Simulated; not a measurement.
NbW:

```
CELL_PARAMETERS angstrom
1.61743 -2.27363 0.00000
1.61743 2.27363 0.00000
0.00000 0.00000 4.59849
ATOMIC_POSITIONS crystal
W 0.50000 0.50000 0.50000
Nb 0.00000 0.00000 0.00000
```

The cell comes from a database or a generator and needn't be the stable form of this composition.

Base run:

```yaml
Program: an electronic-structure code
Functional: PBE
Potentials_or_basis: all-electron LAPW, scalar-relativistic
Cutoff: 273 eV (chosen from the basis error)
Basis_error_allowed: 0.001 eV/atom
k_mesh: 10 × 10 × 6
Occupations: fermi-dirac, width 0.05 eV
Spin: no spin polarisation
```

Its results: pressure 0.6 GPa.

Problem. The run is repeated on the same cell with these changes: functional from PBE to PBEsol. What comes out?

Solution. Pressure -6.7 GPa.

PBEsol binds more tightly than PBE, so the same cell stands under less pressure.

Of two timed runs behind this (inputs of 2 atoms), the shorter needed 1.8 min of wall time and the longer 2 min, on one thread of Intel Xeon at 2.5 GHz (Skylake/Cascade Lake). The hosts were shared with other jobs. The program was a development build.
